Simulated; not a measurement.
Input and command of a calculation (plane waves; scalar-relativistic PAW potentials unless the input names others):

```yaml
crystal:
  lattice:
    - [3.6581390304, 0.0, 0.0]
    - [-1.8290695152, 3.1680413309, 0.0]
    - [0.0, 0.0, 5.8734805539]
  atoms:
    - { symbol: Sc, position: [0.0, 0.0, 0.003964482] }
    - { symbol: Cu, position: [0.3333333333, 0.6666666667, 0.3993101201] }
    - { symbol: S, position: [0.3333333333, 0.6666666667, 0.7754519798] }
    - { symbol: S, position: [0.6666666667, 0.3333333333, 0.2640734181] }
kpoints:
  mp_grid: { grid: [9, 9, 6], shift: [0.5, 0.5, 0.5] }
hamiltonian:
  xc: r2scan
  pseudopotentials: { kind: paw, source: dft }
  dispersion: d3bj
scf:
  occupations: { method: gaussian, width: 0.02 }
output:
  forces: true
  eigenvalues: true
  stress: true
```

```bash
dft run input.yaml --threads 1 --pin off --max-ram 2560MiB --backend cpu --events-out ev --progress --plain --runs-dir out
```

Abridged log:
```
Warning: crystal.symmetry: narrowed to the stabiliser of the k-point mesh — unitary ops 6 → 2; excluded 4 operations that carry a point of the 9×9×6 mesh (shift [0.5, 0.5, 0.5]) off the mesh (the run samples exactly the mesh kpoints.mp_grid names, as under crystal.symmetry.detect: false, and its converged state has the mesh's symmetry, not the crystal's; ε∞, the Born charges and the force constants of a linear response (`dielectric:` by the response, `phonons.method: dfpt`) are averaged over those of the crystal's operations that the state keeps within a tolerance, where `mesh_tensors`, `unave ...
Warning: the engine holds no damping parameters fitted to this dispersion correction and functional, so the run takes those fitted to r2scan beside the three-body term, which d3bj leaves out (hamiltonian.dispersion, under Limitations)
Basis set: ecut = 700 eV, 2863 PW (Γ), exchange–correlation on 144×144×240 points (64 copies of the dense FFT grid, shifted against one another)
Bands: 26, of which v1, the nominal top of the filled ones, is band 21 counted from 1 (20 counted from 0)
Symmetry: 2 space group operations
k-points: 135 of 486 (time reversal used)
SCF iter   1: F=—  HF=-10591.234899 eV  |F-HF|=—  |Δ(HF+E_count)|=         —  Δρ=1.17e-1  dr2=1.69e1  dr2_τ=5.26e-1  ethr=3.10e-3  ⟨swp⟩=7.1  Hψ=17562  notcnv=0
SCF iter   2: F=—  HF=-10592.252566 eV  |F-HF|=—  |Δ(HF+E_count)|=    1.02e0  Δρ=1.40e-1  dr2=8.04e0  dr2_τ=7.87e-1  ethr=3.10e-3  ⟨swp⟩=4.0  Hψ=10188  notcnv=0  defer=130
SCF iter   3: F=—  HF=-10590.189288 eV  |F-HF|=—  |Δ(HF+E_count)|=    2.06e0  Δρ=4.90e-2  dr2=1.15e0  dr2_τ=1.30e-1  ethr=3.10e-3  ⟨swp⟩=2.5  Hψ=8035  notcnv=0  defer=135
SCF iter   4: F=—  HF=-10590.045390 eV  |F-HF|=—  |Δ(HF+E_count)|=   1.44e-1  Δρ=1.77e-2  dr2=3.89e-1  dr2_τ=3.16e-2  ethr=2.74e-3  ⟨swp⟩=2.9  Hψ=6799  notcnv=0
automatic band count: iteration 4 solves 25 bands in place of 26: the levels show a gap, and the empty bands left out lie too high to hold charge; the band table lists the bands solved (type scf.n_extra_bands for more)
SCF iter   5: F=—  HF=-10590.013584 eV  |F-HF|=—  |Δ(HF+E_count)|=   3.18e-2  Δρ=7.77e-3  dr2=7.43e-2  dr2_τ=2.16e-3  ethr=9.25e-4  ⟨swp⟩=2.0  Hψ=4049  notcnv=0
SCF iter   6: F=—  HF=-10590.005835 eV  |F-HF|=—  |Δ(HF+E_count)|=   7.75e-3  Δρ=2.76e-3  dr2=6.34e-3  dr2_τ=2.62e-4  ethr=1.77e-4  ⟨swp⟩=2.9  Hψ=4998  notcnv=0
SCF iter   7: F=—  HF=-10590.005214 eV  |F-HF|=—  |Δ(HF+E_count)|=   6.21e-4  Δρ=5.03e-4  dr2=1.93e-4  dr2_τ=4.03e-5  ethr=1.51e-5  ⟨swp⟩=2.0  Hψ=5609  notcnv=0
SCF iter   8: F=—  HF=-10590.005197 eV  |F-HF|=—  |Δ(HF+E_count)|=   1.64e-5  Δρ=1.56e-4  dr2=1.50e-5  dr2_τ=1.69e-6  ethr=4.59e-7  ⟨swp⟩=2.1  Hψ=5475  notcnv=0
SCF iter   9: F=—  HF=-10590.005199 eV  |F-HF|=—  |Δ(HF+E_count)|=   2.02e-6  Δρ=3.45e-5  dr2=1.22e-6  dr2_τ=1.36e-7  ethr=3.56e-8  ⟨swp⟩=2.0  Hψ=4840  notcnv=0
SCF iter  10: F=—  HF=-10590.005199 eV  |F-HF|=—  |Δ(HF+E_count)|=   3.35e-8  Δρ=9.37e-6  dr2=1.12e-7  dr2_τ=4.39e-9  ethr=2.89e-9  ⟨swp⟩=2.0  Hψ=5117  notcnv=0
SCF iter  11: F=-10590.005199 eV  HF=-10590.005199 eV  |F-HF|=6.75e-9  |Δ(HF+E_count)|=   2.66e-9  Δρ=3.08e-6  dr2=9.16e-9  dr2_τ=3.75e-10  ethr=2.38e-10  ⟨swp⟩=6.4  Hψ=15906  notcnv=0
SCF 1 converged in 11 iterations: F = -10590.005199 eV  dr2 = 9.16e-9
SCF converged after 11 iterations
Free energy (F): -10590.005199 eV
Harris-Foulkes:  -10590.005199 eV  (|F-HF|=6.75e-9)
Internal energy: -10590.005199 eV  (E = F + TS)
E sigma→0 (E₀):  -10590.005199 eV
Fermi energy:    10.713263 eV
  E_disp       = -0.786001  (pairwise vdW)
--- Forces (eV/Å), atoms counted from 1 ---
  atom   1  Sc     0.00042733    -0.00024672    -0.00816596
  atom   2  Cu     0.00013475    -0.00007780    -0.00447782
  atom   3  S     -0.00021662     0.00012507    -0.00186776
  atom   4  S     -0.00034561     0.00019954     0.01443530
--- Stress (GPa, compression-positive) ---
        4.554774       0.003040       0.000066
        0.003040       4.558284      -0.000038
        0.000066      -0.000038       4.574735
  P = ⅓ Tr σ = 4.5626 GPa (45.626 kbar)
```

Apart from outputs, empty bands and the relaxation, which only the reference makes, the input differs from a reference run on usual settings in hamiltonian.pseudopotentials: not typed → {"kind": "paw", "source": "dft"}; kpoints.mp_grid.shift: not typed → [0.5, 0.5, 0.5]; hamiltonian.dispersion: not typed → "d3bj"; basis.ecutwfc: 500 → not typed. The reference, at the same geometry, ended its own course with pressure 6.48 GPa, largest force 0.006 eV/Å, gap on the mesh 1.03 eV. This run converged in 11 SCF iterations with a total energy on another zero, pressure 4.56 GPa, largest force 0.014 eV/Å, gap on the mesh 1.10 eV.

It took 84 s on 1 thread of Arm Neoverse V2, on a shared host, peak memory 0.86 GiB.